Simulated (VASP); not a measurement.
**BP under changes of volume**

One of the cells (11.408 Å³/atom); the others are scaled copies at fixed shape and fractional positions:

```xyz
2
Lattice="0.1350 2.0208 1.9212 2.7788 -0.4458 2.5020 2.2270 2.0497 0.1061" Properties=species:S:1:pos:R:3 pbc="T T T"
B     2.3624    4.0562    2.0241
P     3.8551    2.7328    3.4001
```

```yaml
Program: VASP 6.6.1
Functional: PBE
Potentials_or_basis: VASP PAW PBE potentials, release 64 (B, P)
Cutoff: 520 eV
k_mesh: 12 × 8 × 11
Occupations: fermi-dirac, width 0.05 eV
Spin: no spin polarisation
```

```tsv
volume (Å³/atom)	energy over the lowest point (meV/atom)	pressure (GPa)	largest force (eV/Å)
10.513	237.12	42.8	2.290
10.736	181.08	37.3	1.973
10.960	132.42	32.3	1.690
11.408	54.86	23.4	1.230
11.631	?	?	?
11.855	0.00	16.0	0.942
```

Task: What does the run at 11.631 Å³/atom give?

Result: Energy over the lowest point 24.84 meV/atom; pressure 19.6 GPa; largest force 1.060 eV/Å.

Worked out: A Birch-Murnaghan fit of order 3 (a polynomial in V^(-2/3)) to the other rows has no minimum within the range. It gives 24.95 meV/atom at 11.631 Å³/atom, against the run's 24.84, and -dE/dV = 19.6 GPa, against 19.6.

Energies are extrapolated to zero smearing.

Caveats: forces of over 1 eV/Å show positions far from the minimum, so gaps and moduli don't describe the material at rest (some runs).

Timing: 6 timed runs behind this (PBE equation of state; inputs of 2 atoms) needed 36 to 46 s of wall time each (median 40 s), on one MPI rank of Intel Xeon 6975P-C (Granite Rapids). Launch command: `mpirun -np 1 vasp_std > vasp.out`. The hosts were shared with other jobs, which can slow a run.
